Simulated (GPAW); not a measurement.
Write an ASE script for GPAW 26.7.0 that does the following.

- Task: equation of state
- Functional: r2SCAN
- Dispersion: D4
- Potentials or basis: GPAW PAW data sets (gpaw-data 1.2.1)
- Cutoff: 800 eV
- Basis: pw
- k mesh: 10 × 10 × 10
- Occupations: fermi-dirac, width 0.05 eV
- Spin: no spin polarisation
- Maxiter: 150
- Eos scales: [0.94, 0.96, 0.98, 1.0, 1.02, 1.04, 1.06]

The structure of C lies in POSCAR:

```
C
1.0
    0.0000000000      1.7833700000      1.7833700000
    1.7833700000      0.0000000000      1.7833700000
    1.7833700000      1.7833700000      0.0000000000
C
2
Direct
    0.7500000000      0.7500000000      0.7500000000
    0.5000000000      0.5000000000      0.5000000000
```

This isn't the form of C at room conditions, which is graphite.

These files were run (other wordings do the same):

run.py

```python
from ase.calculators.mixing import SumCalculator
from ase.eos import EquationOfState
from ase.io import Trajectory, read
from ase.units import GPa
from dftd4.ase import DFTD4
from gpaw import GPAW, PW

atoms = read('POSCAR')

traj = Trajectory('eos.traj', 'w')
volumes, energies = [], []
for x in [0.94, 0.96, 0.98, 1.0, 1.02, 1.04, 1.06]:
    a = atoms.copy()
    a.set_cell(atoms.cell * x**(1 / 3), scale_atoms=True)
    calc = GPAW(mode=PW(800),
                xc='MGGA_X_R2SCAN+MGGA_C_R2SCAN',
                kpts={'size': (10, 10, 10), 'gamma': True},
                occupations={'name': 'fermi-dirac', 'width': 0.05},
                nbands=11,
                convergence={'density': 1e-05, 'energy': 1e-05},
                maxiter=150,
                txt=f'eos-{x:.2f}.txt')
    a.calc = SumCalculator([calc, DFTD4(method='r2scan')])
    energies.append(a.get_potential_energy())
    volumes.append(a.get_volume())
    p = -a.get_stress()[:3].mean() / GPa
    calc.write(f'eos-{x:.2f}.gpw')
    traj.write(a)
    print(f'{x:.2f} {volumes[-1]:10.4f} A^3 {energies[-1]:14.6f} eV {p:9.3f} GPa', flush=True)

v0, e0, B = EquationOfState(volumes, energies, eos='birchmurnaghan').fit()
print(f'V0 = {v0:.4f} A^3, E0 = {e0:.6f} eV, B0 = {B / GPa:.2f} GPa')
```

Potentials or basis: GPAW PAW data sets (gpaw-data 1.2.1), pw.

Command:

```bash
$ OMP_NUM_THREADS=1 python run.py
```

Results of the run:

```yaml
Equilibrium_volume: "5.62 Å³/atom (rough: see the caveat)"
Bulk_modulus: 455 GPa (rough)
```

Caveat: the PAW data sets were made with another functional, which shifts forces and pressure a little.

Wall time 2.6 min on 1 thread of Arm Neoverse V2, with other jobs on the host, peak memory 0.24 GiB.
